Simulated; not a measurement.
# NiO2: the effect of functional

NiO2:

```
CELL_PARAMETERS angstrom
2.45384 -1.41637 0.00000
2.45384 1.41637 0.00000
-1.61797 0.00000 4.55528
ATOMIC_POSITIONS crystal
Ni 0.00000 0.00000 0.00000
O 0.26200 0.26200 0.76900
O 0.73800 0.73800 0.23100
```

The cell isn't the ideal one: volume scaled by 1.02.

Alike in all runs:

```yaml
Program: an electronic-structure code
Task: single point
Potentials_or_basis: all-electron LAPW, scalar-relativistic
Cutoff: 411 eV (chosen from the basis error)
Basis_error_allowed: 0.002 eV/atom
k_mesh: 11 × 11 × 6
Occupations: fermi-dirac, width 0.05 eV
Spin: collinear spin, ferromagnetic start
Starting_moments: "[1.0, 0.0, 0.0] μB"
```

Question: One run gave: gap on the mesh 1.12 eV; pressure -21.1 GPa; largest force 2.39 eV/Å. Which functional did it use?
A. r2SCAN
B. LDA
C. PBEsol

Answer: A.

```tsv
functional	gap on the mesh (eV)	pressure (GPa)	largest force (eV/Å)
LDA	0.60	-26.2	2.60
PBEsol	0.66	-20.0	2.29
r2SCAN	1.12	-21.1	2.39
```

Caveats: an odd mesh through Γ misses points on the zone boundary, where band edges often lie; forces of over 1 eV/Å show positions far from the minimum, so gaps and moduli don't describe the material at rest; the starting moments weren't kept.

Runs at the PBE level aren't shown here.

Wall time of the runs with 3 atoms in the input: LDA single point, 58 s; PBEsol single point, 61 s; r2SCAN single point, 96 s. They ran on 4 threads of Intel Xeon at 2.7 GHz. The times give a sense of scale, and aren't a controlled comparison. The hosts were shared, so the times are rough. The program was a development build.
